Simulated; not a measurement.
The system is PtS.

```
Pt S
1.0
     3.49446    0.00000    0.00000
     0.00000    3.49446    0.00000
     0.00000    0.00000    6.11629
Pt S
2 2
Direct
  0.00000 0.50000 0.00000
  0.50000 0.00000 0.50000
  0.00000 0.00000 0.25000
  0.00000 0.00000 0.75000
```

The cell comes from a database or a generator and needn't be the stable form of this composition.

Base run:

```yaml
Program: an electronic-structure code
Functional: PBEsol
Potentials_or_basis: built-in PAW
Cutoff: "420 eV (not typed: the program's choice for these potentials)"
k_mesh: 8 × 8 × 5
Occupations: fermi-dirac, width 0.05 eV
Spin: no spin polarisation
```

Its results: band gap on the k mesh 0.42 eV, direct; pressure -3.0 GPa.

Task: The run is repeated on the same cell with these changes: functional from PBEsol to r2SCAN; cutoff from 420 eV (not typed: the program's choice for these potentials) to 500 eV (not typed: the program's choice for these potentials). What comes out?

Result: Band gap on the k mesh 0.78 eV, direct; pressure -0.1 GPa.

r2SCAN gives the wider gap, since meta-GGAs in the generalised Kohn-Sham scheme recover part of the derivative discontinuity.

Caveats: spin-orbit coupling is left out, which moves the levels of the heavy elements; the PAW data sets come from PBE, with cores solved anew for the run's functional, which leaves a small shift of forces and pressure.

Wall times with 4 atoms in the input: PBEsol band structure, 19 s; r2SCAN band structure, 30 s. They ran on 2 threads of Intel Xeon at 2.5 GHz (Skylake/Cascade Lake). Launch command: `dft run input.yaml --threads 2 --pin off --max-ram 5632MiB --backend cpu --events-out ev --progress --plain --runs-dir out`. This isn't a like-for-like benchmark. The hosts were shared, and the program was a development build.
